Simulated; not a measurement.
# MgTe: response to strain, part 2 of 2

MgTe is deformed so: equal xx and yy strain of +1 %. What stress and forces result, by LAPW, PAW and all-electron datasets made for the crystal?

DFT PBEsol; a database cell (COD). «Crystal datasets» are all-electron PAW datasets made for this crystal. Earlier steps stand in the parts before.

**5. Datasets made for this crystal**

input.yaml

```yaml
crystal:
  lattice:
    - [4.585402041, 0.0, 0.0]
    - [-2.2927010205, 3.971074654, 0.0]
    - [0.0, 0.0, 7.395]
  atoms:
    - { symbol: Mg, position: [0.3333333333, 0.6666666667, 0.0] }
    - { symbol: Mg, position: [0.6666666667, 0.3333333333, 0.5] }
    - { symbol: Te, position: [0.3333333333, 0.6666666667, 0.37] }
    - { symbol: Te, position: [0.6666666667, 0.3333333333, 0.87] }
kpoints:
  mp_grid: { grid: [10, 10, 6] }
scf:
  occupations: { method: fermi_dirac, width: 0.05 }
hamiltonian:
  xc: pbesol
  pseudopotentials: { kind: all_electron, datasets: crystal }
output:
  forces: true
  stress: true
  eigenvalues: true
  efg: { contact_densities: true }
```

Run with:

```bash
$ dft run input.yaml --threads 1 --pin off --max-ram 4096MiB --backend cpu --events-out ev --progress --plain --runs-dir out
```

The program printed:

```text
hamiltonian.pseudopotentials.datasets: crystal makes datasets for this crystal and solves the spheres of its atoms anew in each pass: cutoff 220.0 eV, the density's 880.0 eV; for an error of 0.50 meV an atom under PBE, 2.0 meV for the cell; an energy difference from a run of another recipe may be off by several times the error for the cell, under r2SCAN by more, where some 0.1 meV an atom stays at smaller errors; Mg in spheres of 1.360 Å, 10 of its electrons in bands; Te in spheres of 1.376 Å, 16 of its electrons in bands
Te: output.efg is read without spin–orbit coupling, which moves field gradients at and beside such atoms by some per cent and up to a factor of two; PAW files take it under magnetization.noncollinear and magnetization.spin_orbit
Engine: dft
Pseudopotentials: kind: all_electron
Pseudopotential: Mg, paw, valence charge 10, recommended cutoff 220 eV (normal), Koelling and Harmon's equation, gaussian nucleus
Pseudopotential: Te, paw, valence charge 16, recommended cutoff 220 eV (normal), Koelling and Harmon's equation, gaussian nucleus
Functional definition: PBEsol
  exchange = pbesol_x
  correlation = pbesol_c
Crystal: 4 atoms, lattice volume = 134.655 Å³
Basis set: ecut = 220 eV, 989 PW (Γ), exchange–correlation on 48×48×72 points (8 copies of the dense FFT grid, shifted against one another)
Bands: 32, of which v1, the nominal top of the filled ones, is band 26 counted from 1 (25 counted from 0)
Symmetry: 12 space group operations
Space group: P63mc (ITA 186), of the structure as read, at distance tolerance 5.1e-5 Å
k-points: 56 of 600 (time reversal used)
Non-local potential: Mg, projectors of the file, l = 0: 3, l = 1: 3
Non-local potential: Te, projectors of the file, l = 0: 1, l = 1: 1, l = 2: 2
PAW form: soft (Blöchl's): semilocal exchange-correlation on the pseudo side does not see the compensation charge
PAW one-centre angular grid: Mg, 110 points (default); XC on its mesh's 2011 points in the sphere
PAW one-centre angular grid: Te, 590 points (default); XC on its mesh's 1857 points in the sphere
Initial density: superposition of atomic densities (neutral atoms: chi_scale 0, normalization atom)
Initial wavefunctions: pseudopotential atomic-orbital guess
Functional: x = pbesol(κ = 0.804, μ = 0.12345679012345678), c = pbesol(β = 0.046)
iter 1 solved again at ethr=2.94e-3 eV; its pass at ethr=1.00e-1 eV (dr2=1.53e0 eV) is discarded
SCF iter   1: F=—  HF=-380494.843760 eV  |F-HF|=—  |Δ(HF+E_count)|=         —  Δρ=2.45e-2  dr2=1.49e0  ethr=2.94e-3  ⟨swp⟩=4.3  Hψ=9788  notcnv=0
preconditioner: auto → Resta (q_TF=auto, 2.328 Å⁻¹)  ε∞=3.1  [insulator: Δε(μ)=2.664 eV  Ē_g=8.863 eV  σ=0.050 eV  W_gap=1.00  n_scr=34 (ndim 8)  ℏωp=12.8 eV  f_vac=0.049  D(μ)=0.00/eV (n_scr^D=0)  ε∞_Penn≈3.1]
SCF iter   2: F=—  HF=-380494.517633 eV  |F-HF|=—  |Δ(HF+E_count)|=   3.26e-1  Δρ=1.30e-2  dr2=3.61e-1  ethr=2.87e-3  ⟨swp⟩=3.1  Hψ=4080  notcnv=0
iter 3 solved again at ethr=3.71e-5 eV; its pass at ethr=6.95e-4 eV (dr2=1.93e-2 eV) is discarded
SCF iter   3: F=—  HF=-380494.469295 eV  |F-HF|=—  |Δ(HF+E_count)|=   4.83e-2  Δρ=3.57e-3  dr2=1.83e-2  ethr=3.71e-5  ⟨swp⟩=3.2  Hψ=8460  notcnv=0  defer=5
SCF iter   4: F=—  HF=-380494.472067 eV  |F-HF|=—  |Δ(HF+E_count)|=   2.77e-3  Δρ=1.61e-3  dr2=3.66e-3  ethr=3.52e-5  ⟨swp⟩=2.4  Hψ=3397  notcnv=0  defer=7
SCF iter   5: F=—  HF=-380494.474002 eV  |F-HF|=—  |Δ(HF+E_count)|=   1.94e-3  Δρ=2.17e-4  dr2=9.30e-5  ethr=7.04e-6  ⟨swp⟩=3.1  Hψ=3843  notcnv=0  defer=2
SCF iter   6: F=—  HF=-380494.474149 eV  |F-HF|=—  |Δ(HF+E_count)|=   1.46e-4  Δρ=8.79e-5  dr2=1.99e-5  ethr=1.79e-7  ⟨swp⟩=3.1  Hψ=4597  notcnv=0
SCF iter   7: F=—  HF=-380494.474182 eV  |F-HF|=—  |Δ(HF+E_count)|=   3.36e-5  Δρ=3.00e-5  dr2=2.10e-6  ethr=3.82e-8  ⟨swp⟩=3.1  Hψ=3721  notcnv=0  defer=1
SCF iter   8: F=—  HF=-380494.474184 eV  |F-HF|=—  |Δ(HF+E_count)|=   1.40e-6  Δρ=1.01e-5  dr2=1.32e-7  ethr=4.05e-9  ⟨swp⟩=3.1  Hψ=4306  notcnv=0  defer=1
SCF iter   9: F=—  HF=-380494.474184 eV  |F-HF|=—  |Δ(HF+E_count)|=   9.87e-8  Δρ=2.79e-6  dr2=2.47e-8  ethr=2.55e-10  ⟨swp⟩=3.0  Hψ=4086  notcnv=0  defer=1
SCF iter  10: F=—  HF=-380494.474198 eV  |F-HF|=—  |Δ(HF+E_count)|=   1.37e-5  Δρ=5.61e-6  dr2=9.28e-9  ethr=4.75e-11  ⟨swp⟩=4.0  Hψ=5398  notcnv=0
SCF iter  11: F=—  HF=-380494.474197 eV  |F-HF|=—  |Δ(HF+E_count)|=   8.24e-7  Δρ=2.17e-5  dr2=1.25e-6  ethr=1.78e-11  ⟨swp⟩=5.0  Hψ=5377  notcnv=0
SCF iter  12: F=—  HF=-380494.474197 eV  |F-HF|=—  |Δ(HF+E_count)|=   7.33e-7  Δρ=1.06e-5  dr2=2.75e-7  ethr=1.78e-11  ⟨swp⟩=4.9  Hψ=6184  notcnv=0
SCF iter  13: F=-380494.474198 eV  HF=-380494.474198 eV  |F-HF|=5.01e-9  |Δ(HF+E_count)|=   1.03e-7  Δρ=2.06e-6  dr2=8.54e-9  ethr=1.78e-11  ⟨swp⟩=4.0  Hψ=5269  notcnv=0
SCF 1 converged in 13 iterations: F = -380494.474195 eV  dr2 = 8.54e-9
  Residual-converged pass: ⟨swp⟩=3.2  Hψ=3271  notcnv=0  max |occ|·‖R‖ = 6.6e-6 eV (tolerance 6.7e-6 eV)  dr2=8.48e-9  dr2_onsite=1.59e-8  max |Δocc| = 3.8e-17
SCF converged after 13 iterations
Free energy (F): -380494.474195 eV
Harris-Foulkes:  -380494.474195 eV  (|F-HF|=5.01e-9)
Internal energy: -380494.474195 eV  (E = F + TS)
E sigma→0 (E₀):  -380494.474195 eV
Past the cutoff: the bands carry plane waves up to 1.75 times it, of which those up to 1.5 times it add -0.000316 eV an atom, each by itself; the spheres take 0.000757 eV an atom off the energy for waves past 1.75 times it
By the cutoff:   a pressure is off by up to 0.008 GPa (1.2 times the spheres' own share and the shells' term, over an atom's volume, and 0.004 GPa: a bound that held against runs at twice the plane waves)
Past the cutoffs: a stress includes 0.0030 GPa for waves and charges beyond them, in addition to the slope of what the spheres take
In the spheres:  the bands' charges fall short by 1.6e-6 e at most (sound up to 1e-3)
Fermi energy:    6.430861 eV
--- Per-component energies (eV) ---
  The terms above E_closure are by the made datasets' own strengths, without shells solved beside the bands.
--- Forces (eV/Å), atoms counted from 1 ---
  atom   1  Mg     0.00000000    -0.00000000    -0.27315022
  atom   2  Mg     0.00000000     0.00000000    -0.27315022
  atom   3  Te    -0.00000000    -0.00000000     0.27315757
  atom   4  Te    -0.00000000     0.00000000     0.27315757
  max |Σ_I F_I| component: 1.47e-5 eV/Å
--- Stress (GPa, compression-positive) ---
       -0.808235       0.000000       0.000000
        0.000000      -0.808235      -0.000000
        0.000000      -0.000000       0.874951
  P = ⅓ Tr σ = -0.2472 GPa (-2.472 kbar)
--- PAW observables at the nuclei: V_zz in 10²¹ V/m², potentials from the cell's mean, atoms counted from 1 ---
  atom   1  Mg V_zz =    -0.358766   η = 0.0000   by run symmetry: allowed
            electrostatic potential = -1097.946457 V   contact ρ = 7768.477038 e/Å³
  atom   2  Mg V_zz =    -0.358766   η = 0.0000   by run symmetry: allowed
            electrostatic potential = -1097.946457 V   contact ρ = 7768.477038 e/Å³
  atom   3  Te V_zz =    -0.176668   η = 0.0000   by run symmetry: allowed
            electrostatic potential = -8641.694193 V   contact ρ = 1466447.650257 e/Å³
  atom   4  Te V_zz =    -0.176668   η = 0.0000   by run symmetry: allowed
            electrostatic potential = -8641.694193 V   contact ρ = 1466447.650257 e/Å³
--- Band table (eV; the first three rows and the last of 56) ---
  k-point 0: bands = ["-69.5902", "-69.5902", "-36.5383", "-36.5383", "-36.5383", "-36.5383", "-36.5356", "-36.5354", "-29.8758", "-29.8755", "-29.8710", "-29.8710", "-29.8708", "-29.8708", "-29.8634", "-29.8634", "-29.8630", "-29.8630", "-5.0823", "-4.4573", "1.8579", "4.6877", "4.6877", "5.1298", "5.1947", "5.1947", "7.5396", "8.0902", "10.4159"]
  k-point 1: bands = ["-69.5902", "-69.5902", "-36.5383", "-36.5383", "-36.5383", "-36.5383", "-36.5356", "-36.5355", "-29.8758", "-29.8755", "-29.8710", "-29.8710", "-29.8708", "-29.8708", "-29.8633", "-29.8633", "-29.8631", "-29.8631", "-5.0466", "-4.5071", "2.0129", "4.7143", "4.7182", "4.7182", "5.1569", "5.1569", "7.9277", "8.1617", "10.4233"]
  k-point 2: bands = ["-69.5902", "-69.5902", "-36.5383", "-36.5383", "-36.5383", "-36.5383", "-36.5355", "-36.5355", "-29.8757", "-29.8756", "-29.8709", "-29.8709", "-29.8709", "-29.8709", "-29.8633", "-29.8633", "-29.8631", "-29.8631", "-4.9454", "-4.6359", "2.4525", "3.9152", "4.8040", "4.8040", "5.0566", "5.0566", "8.3562", "8.4947", "10.4912"]
  k-point 55: bands = ["-69.5902", "-69.5902", "-36.5384", "-36.5384", "-36.5384", "-36.5384", "-36.5355", "-36.5355", "-29.8753", "-29.8753", "-29.8711", "-29.8711", "-29.8708", "-29.8708", "-29.8631", "-29.8631", "-29.8630", "-29.8630", "-4.3488", "-4.3488", "2.2120", "2.2120", "3.3271", "3.3271", "4.5277", "4.5277", "9.0154", "9.0154", "10.2621"]
```

Wall time 61 s (1 thread of Arm Neoverse V1, shared host); peak memory 0.92 GiB.

In short: pressure -0.25 GPa; gap on the k mesh 2.34 eV; largest force 0.273 eV/Å; Vzz Mg1 -0.36 (η = 0.00), Te3 -0.18 (η = 0.00) (10²¹ V/m²).

**6. Stress and forces compared**

Stress (GPa, compression positive):

```tsv
method	xx	yy	zz	yz	xz	xy
LAPW	-0.81	-0.81	0.88	0.00	0.00	0.00
PAW	-0.80	-0.80	0.88	0.00	0.00	0.00
crystal datasets	-0.81	-0.81	0.87	0.00	0.00	0.00
```

Forces (eV/Å):

```tsv
atom	LAPW x	LAPW y	LAPW z	PAW x	PAW y	PAW z	crystal datasets x	crystal datasets y	crystal datasets z
Mg1	0.000	0.000	-0.273	0.000	0.000	-0.273	0.000	0.000	-0.273
Mg2	0.000	0.000	-0.273	0.000	0.000	-0.273	0.000	0.000	-0.273
Te3	0.000	0.000	0.273	0.000	0.000	0.273	0.000	0.000	0.273
Te4	0.000	0.000	0.273	0.000	0.000	0.273	0.000	0.000	0.273
```

```
          method  pressure (GPa)  gap on the k mesh (eV)  largest force (eV/Å)  Vzz Mg1 (10²¹ V/m²)  Vzz Te3 (10²¹ V/m²)  SCF cycles, by the record's count
            LAPW           -0.24                    2.34                 0.273                    –                    –                                  8
             PAW           -0.24                    2.34                 0.273                -0.33                -0.18                                  6
crystal datasets           -0.25                    2.34                 0.273                -0.36                -0.18                                 13
```

**7. Outcome**

The summary covers parts 1 to 2.

```
                                 quantity                                              value
                                 pressure  LAPW -0.24, PAW -0.24, crystal datasets -0.25 GPa
largest shear or deviatoric stress (LAPW)                                           1.12 GPa
```

The largest part of the stress beyond the pressure is 1.12 GPa in size, in the zz component; the atoms are carried along and not relaxed. No run of the undeformed cell stands beside it, so pressure and stress hold what the given cell had before the change, as far as its symmetry allows. PAW: stress within 0.01 GPa of LAPW, forces within 1 meV/Å. Crystal datasets: stress within 0.01 GPa of LAPW, forces within 1 meV/Å. Spin-orbit coupling is left out, though the cell holds Te; in elements this heavy it can shift bands and gaps by tenths of an eV.

These are semilocal Kohn-Sham gaps, which aren't the measured quantity. Such gaps usually fall short of the measured ones; spin-orbit coupling, left out here, narrows gaps with Te, so the two errors partly cancel.
